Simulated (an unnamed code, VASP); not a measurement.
## H4C in VASP and in the unnamed code

```xyz
5
Lattice="-2.4789 2.4789 2.4789 2.4789 -2.4789 2.4789 2.4789 2.4789 -2.4789" Properties=species:S:1:pos:R:3 pbc="T T T"
H     2.1594    2.1594   -1.8501
H    -1.5407    2.1594    1.8501
H     2.1594   -1.5407    1.8501
H     0.9382    0.9382    0.6289
C     0.0000    0.0000    0.0000
```

Change from the starting cell: all H atoms moved +0.438 Å, as atom 1 along Cartesian [1 1 0].

Alike in both runs: task single point; functional PBEsol; k mesh 6 × 6 × 6; occupations gaussian, width 0.05 eV; no spin polarisation.

|  | VASP | unnamed code |
| --- | --- | --- |
| version | VASP 6.6.1 | unnamed code |
| potentials or method | VASP PAW PBE potentials, release 64 (H, C) | scalar-relativistic, plane waves, PAW |
| plane-wave cutoff (eV) | 520 | 420 |
| valence electrons in the cell | 8 | 8 |

```csv
,VASP,unnamed code,unnamed code less VASP
gap on the k mesh at the Fermi level (eV),4.51,4.51,-0.002
least direct gap on the mesh (eV),4.51,4.51,-0.002
pressure (GPa),10.9,10.7,-0.11
largest component of the traceless stress (GPa),21.53,21.29,-0.247
rms of the force components (eV/Å),11.880,11.758,-0.1217
```

Atom by atom the forces differ by 0.125 eV/Å (rms over components).

Caveats: the PAW data sets were made with another functional, which shifts forces and pressure a little (VASP). A k mesh can miss the band edges.
